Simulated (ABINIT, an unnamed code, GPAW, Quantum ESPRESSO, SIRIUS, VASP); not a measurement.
## AgRh: programs and potentials compared

```xyz
2
Lattice="2.7776 0.0000 0.0000 -1.3888 2.4055 0.0000 0.0000 0.0000 4.8086" Properties=species:S:1:pos:R:3 pbc="T T T"
Ag   -0.0691   -0.0115    2.4209
Rh    1.4279    0.7566   -0.0426
```

The cell comes from a database or a generator and needn't be the stable form of this composition.

Atoms were shifted at random by some hundredths of an Å from the given cell, which wasn't relaxed again for these runs.

Alike in all runs: task single point; functional PBEsol; k mesh 11 × 11 × 6; occupations fermi-dirac, width 0.05 eV; no spin polarisation; no spin-orbit coupling. Pressure is positive in compression and, in plane waves, holds the error of the finite cutoff.

```tsv
program and potentials	plane-wave cutoff (eV)	notes	pressure (GPa)	largest force (eV/Å)	energy over the undisturbed cell (meV/atom)
SIRIUS, PseudoDojo 0.4.1 PBEsol standard (scalar relativistic)	1202	18 valence electrons an atom on average	-10.14	0.390	-
VASP, PBE PAW files Ag, Rh_pv, 520 eV	520	potentials made for PBE; 13 valence electrons an atom on average	-10.35	0.386	-
Quantum ESPRESSO, GBRV 1.5 PBEsol	762	17 valence electrons an atom on average	?	?	?
unnamed code, all-electron LAPW, scalar-relativistic	-	-	-10.22	0.387	-
GPAW, PAW data sets generated for this functional	600	16 valence electrons an atom on average	-9.35	0.391	8.45
ABINIT, PseudoDojo NC SR PBEsol v0.4.1 standard	1197	18 valence electrons an atom on average	-10.15	0.390	-
```

**Question.** Estimate from the other rows what the run with Quantum ESPRESSO, GBRV 1.5 PBEsol gave.

**Answer.** Pressure -10.23 GPa; largest force 0.394 eV/Å; energy over the undisturbed cell 8.60 meV/atom. The other rows, which needn't bracket it: pressure -10.35 to -9.35; largest force 0.386 to 0.391; energy over the undisturbed cell 8.45.

How long it took:

|  | SIRIUS | VASP | Quantum ESPRESSO | unnamed code | GPAW | ABINIT |
| --- | --- | --- | --- | --- | --- | --- |
| wall time | - | - | - | 200 s | - | - |
| run on | 4 threads | 1 core | 2 cores (one MPI rank each) | 1 thread | 1 thread | 1 thread |
| processor | AMD EPYC 9R45 (Zen 5) | Intel Xeon Platinum 8488C (Sapphire Rapids) | Intel Xeon at 2.5 GHz (Skylake/Cascade Lake) | Arm Neoverse V2 | Arm Neoverse V1 | AMD EPYC 7R43 (Zen 3) |
| launch command | several commands | `mpirun -np 1 vasp_std > vasp.out` | `OMP_NUM_THREADS=1 mpirun -n 2 pw.x -nk 2 -in pw.in > pw.out` | `dft run input.yaml --threads 1 --pin off --max-ram 3072MiB --backend cpu --events-out ev --progress --plain --runs-dir out` | `gpaw-setup -f PBEsol Ag Rh; OMP_NUM_THREADS=1 python run.py` | `abinit run.abi > log 2>&1` |

Each run was timed once on a host shared with other jobs, which can slow it. A run may also have computed things that aren't shown. The unnamed code was a development build. The version of Quantum ESPRESSO was 7.5.
